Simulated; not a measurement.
# TlBiS2: quadrupole couplings from first principles

```yaml
crystal:
  lattice:
    - [2.05205, 1.18475, 7.29067]
    - [-2.05205, 1.18475, 7.29067]
    - [0.00000, -2.36950, 7.29067]
  atoms:
    - { symbol: Tl, position: [0.50000, 0.50000, 0.50000] }
    - { symbol: Bi, position: [0.00000, 0.00000, 0.00000] }
    - { symbol: S, position: [0.26240, 0.26240, 0.26240] }
    - { symbol: S, position: [0.73760, 0.73760, 0.73760] }
```

Atom numbers follow the list: Tl1, Bi2, S3, S4.

Structure: COD 2209681, as refined from experiment and not relaxed.

Methods: DFT, PBE, all-electron PAW with datasets made for the crystal, scalar-relativistic; DFT, PBE, PAW with the program's default frozen-core files, scalar-relativistic.

For the crystal-made all-electron datasets (AE datasets): a Γ-centred 8×8×8 k mesh, Fermi–Dirac smearing of 0.03 eV, cutoff 260 eV (chosen by the program for this cell), no spin polarisation. PAW takes a cutoff of 420 eV at this cell. The runs share mesh, smearing and spin set-up.

Spin–orbit coupling is left out, which moves gradients at and beside heavy atoms by some per cent and at worst by a factor of two.

Vzz is the principal value of largest size of the traceless field-gradient tensor, in 10²¹ V/m², and η = (Vxx − Vyy)/Vzz with |Vzz| ≥ |Vyy| ≥ |Vxx|.

```
site  site symmetry  Vzz (η), AE datasets      Vzz (η), PAW
 Tl1            -3m      -7.42 (η = 0.00)  -7.17 (η = 0.00)
 Bi2            -3m       1.90 (η = 0.00)   1.77 (η = 0.00)
  S3             3m      -0.54 (η = 0.00)  -0.54 (η = 0.00)
```

The Cartesian tensor at Tl1 from AE datasets, in 10²¹ V/m²:

```
 3.71  0.00  0.00
 0.00  3.71  0.00
 0.00  0.00 -7.42
```

Task: Taking Q(S-33) = -0.0678 b, what quadrupole coupling constant follows at S3 from AE datasets?

Result: Cq = eQVzz/h = 24.180 MHz × -0.0678 × (-0.54) = 0.885 MHz.

Run times: of two timed runs behind this (inputs of 4 atoms), the shorter took 39 s of wall time and the longer 40 s, on one thread (processor not recorded). Launch command: `dft run input.yaml --threads 1 --pin off --max-ram 3072MiB --backend cpu --events-out ev --progress --plain --runs-dir out`. The program was a development build.
